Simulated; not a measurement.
Input and command of a calculation (plane waves; scalar-relativistic PAW potentials unless the input names others):

```yaml
crystal:
  lattice:
    - [4.3212908977, 0.0, -1.12224e-05]
    - [-2.1606454488, 3.7423476945, 1.12224e-05]
    - [2.1606368437, -1.2474442634, 3.3532883364]
  atoms:
    - { symbol: Cu, position: [0.0036504322, -0.0036504322, -0.0109478128], spin: 2.0 }
    - { symbol: I, position: [0.7463495678, 0.2536504322, 0.7609478128] }
basis:
  ecutwfc: 420
kpoints:
  mp_grid: { grid: [9, 9, 10] }
hamiltonian:
  xc: pbesol
scf:
  occupations: { method: gaussian, width: 0.1 }
  max_iter: 80
output:
  forces: true
  eigenvalues: true
  stress: true
```

```bash
dft run input.yaml --threads 2 --pin off --max-ram 5120MiB --backend cpu --events-out ev --progress --plain --runs-dir out
```

Q: Will this input run?

A: The program refuses it, because of a moment without spin polarisation (crystal.atoms[0].spin: not typed → 2.0). Without that key it is accepted.

Abridged log:
```
Error: inconsistent input (magnetization.spin_polarized): false but per-atom `spin:`, `per_species`, `initial_magnetization`, `magnetic_field`, or `spin_locking` is set
```